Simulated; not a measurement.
## Epitaxial strain in SnO: moduli and critical thickness

Level of theory: DFT PBEsol, scalar-relativistic, plane waves, PAW. Run with 420 eV cutoff, 14×14×12 k-mesh, Gaussian smearing of 0.10 eV, no spin polarisation.

Reference structure (relaxed):

```
Sn O
1.0
     3.80529    0.00000    0.00000
     0.00000    3.80529    0.00000
     0.00000    0.00000    4.75343
Sn O
2 2
Direct
  0.00000 0.50000 0.24240
  0.50000 0.00000 0.75760
  0.50000 0.50000 0.00000
  0.00000 0.00000 0.00000
```

The a-b plane is strained alike in both directions, as on a substrate, while c and the atoms relax within the symmetry that the strain leaves. Stress is positive in compression; energies are free energies at the smearing used, per atom. In a metal the modulus and the response of c depend on the k mesh and the smearing, and in simple metals such as Al they can be off by tens of per cent.

```
strain (%) c (Å)  σ in plane (GPa)  ΔE (meV/atom)
      -6.0  4.8939             13.51          76.90
      -4.0  4.8470              8.11          32.07
      -2.0  4.7963              3.62           7.65
      +0.0  4.7534              0.01           0.00
      +2.0  4.6812             -3.23           7.07
      +4.0  4.6051             -5.99          27.16
```

Get the biaxial modulus twice, from the stresses and from the energies of the innermost pair.

From stress: M = −Δσ/Δε = (3.62 − (-3.23)) / 0.040 = 171 GPa. Two in-plane directions each store σε/2, so the energy density is Mε²: M = (mean ΔE)/(V ε²) = 7.36 meV / (17.208 Å³ × 0.020²) × 0.16022 GPa Å³/meV = 171 GPa. The two agree.

How well does Mε², with M from the stresses, predict the outermost points?

66.2 meV predicted against 76.9 computed at -6.0 %; 29.4 meV predicted against 27.2 computed at +4.0 %. Compression costs more than stretching, the usual sign of bonds that stiffen as they shorten.

How does c respond, and up to what thickness can a film with 1 % or 2 % misfit stay coherent on a thick substrate?

c answers with ε_c = −0.61 ε. In an isotropic solid that ratio is 2ν/(1 − ν), so ν = r/(2 + r) = 0.23. A film of thickness h stores Mε²h per area, 17.1 mJ/m² per nm at 1 %. The Matthews–Blakeslee balance for pure edge misfit dislocations, h = b/(8πf(1 + ν)) × (ln(h/b) + 1), with b taken as the in-plane vector a = 3.81 Å, solved by iteration, gives 4.2 nm at f = 1 % and 1.4 nm at 2 %. This is an isotropic estimate in which the moduli cancel; the real Burgers vector, glide system, anisotropy and slow kinetics can shift it by a factor of a few, mostly upward.

Closed-shell ions balance this formula, and semilocal functionals make gaps too small, so «metal» can mean here that the functional has closed a real gap.

SnO is stiff in the plane because biaxial strain works directly against the Sn–O network, stretching bonds and bending the angles at the pyramidal Sn sites. Along c, the layers meet through Sn lone pairs of mixed Sn 5s/5p and O 2p character, and this contact is much softer.

The axis shortens at every step from compression to tension, but not evenly: from 4.7534 Å it falls to 4.6812 Å at +2.0 %, yet rises only to 4.7963 Å at -2.0 %. The ratio of −0.61 therefore averages two different responses, and the derived 0.23 is better read as an effective parameter than as a Poisson ratio of this layered crystal. The asymmetry may reflect anharmonic contact between the lone pairs, or a strain-dependent band overlap sampled with finite smearing; the lattice data can't separate the two. Nor do they show how much of the change in c comes from flattening of the Sn–O layers and how much from the gap between them, which would require the relaxed Sn heights.

Run times: 8 of the runs behind this (inputs of 4 atoms) took 21 s to 2.8 min of wall time each (median 2.4 min), on one thread of Arm Neoverse V2. Among them: PBEsol single point, 21 s; PBEsol cell relaxation (5 runs), 2.4 to 2.8 min each. Launch command: `dft run input.yaml --threads 1 --pin off --max-ram 2560MiB --backend cpu --events-out ev --progress --plain --runs-dir out`. This isn't a like-for-like benchmark. The hosts were shared, and the program was a development build.
